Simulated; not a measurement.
Electron masses and the choice of a transistor channel

Plane-wave DFT, PBE, scalar-relativistic PAW potentials, cutoff 420 eV, no spin-orbit coupling; no spin polarisation. Relaxed crystals whose conduction band edge is a single valley at Γ; masses by central differences along the Cartesian axes of the standard setting.

| crystal | gap (eV) | gap kind | m_x | m_y | m_z (mₑ) |
| --- | --- | --- | --- | --- | --- |
| Ga₂O₃ (C2/m) | 2.01 | indirect | 0.22 | 0.231 | 0.211 |
| InGaO₃ (P6_3/mmc) | 1.34 | indirect | 0.19 | 0.19 | 0.16 |
| AlN (P6_3mc) | 4.03 | direct | 0.296 | 0.296 | 0.282 |
| ZnO (P6_3mc) | 0.74 | direct | 0.137 | 0.137 | 0.138 |
| TiO₂ (P4_2/mnm) | 1.86 | direct | 1.16 | 1.16 | 0.577 |
| InP (F-43m) | 0.44 | direct | 0.039 | 0.039 | 0.039 |

Task: Take a film 5 nm thick, normal along z, current along x, at 300 K. Work out the injection velocity, the density-of-states capacitance and the confinement shift.

Result: For a non-degenerate gas v_T = √(2k_BT/πm_x) = 5.38×10⁶ cm/s ÷ √(m_x/mₑ); one valley with both spins has C_Q = e²√(m_x m_y)/πħ² = 66.9 μF/cm² × √(m_x m_y)/mₑ; hard walls lift the first subband by ħ²π²/(2m_z t²) = 376 meV nm² ÷ (t² m_z/mₑ).
```tsv
crystal	v_T (10⁷ cm/s)	C_Q (μF/cm²)	shift (meV)
Ga₂O₃ (C2/m)	1.15	15.1	71
InGaO₃ (P6_3/mmc)	1.23	12.7	94
AlN (P6_3mc)	0.99	19.8	53
ZnO (P6_3mc)	1.45	9.2	109
TiO₂ (P4_2/mnm)	0.50	77.6	26
InP (F-43m)	2.72	2.6	386
```

Task: With a gate oxide of 1 nm equivalent thickness (3.45 μF/cm²), which gives the most current per gate overdrive in the ballistic limit?

Result: The gate capacitance is the series value C_G = 1/(1/C_ox + 1/C_Q), and the current goes as C_G v_T: InP (F-43m) 1.00, ZnO (P6_3mc) 0.90, InGaO₃ (P6_3/mmc) 0.83, Ga₂O₃ (C2/m) 0.80, AlN (P6_3mc) 0.72, TiO₂ (P4_2/mnm) 0.41 (relative). For an isotropic mass C_G v_T peaks where C_Q = C_ox, at about 0.05 mₑ. This measure doesn't part those within 10 % of the top value: InP (F-43m), ZnO (P6_3mc). C_Q is the degenerate value and v_T the non-degenerate one; at high drain bias only forward-going states fill, which halves C_Q, while degeneracy raises the velocity, so values within about 10 % of each other aren't ranked. Scattering and the charge centroid are left out, and so are side valleys, which confinement lifts less and can make the lowest. Members with gaps over 3 eV here are hard to dope and contact. In oxides whose conduction band is of d states, electrons tend to self-trap as polarons, and the band mass says little. Where the shift is over a third of the gap (InP (F-43m)) the band isn't parabolic that far up, so the true shift is smaller and the mass larger. Semilocal functionals give gaps too small and so, as a rule, masses too light.

Cost: about 15 core-minutes for the runs cited, on Intel Xeon Platinum 8488C (Sapphire Rapids), Arm Neoverse V2, Arm Neoverse V1 (shared hosts).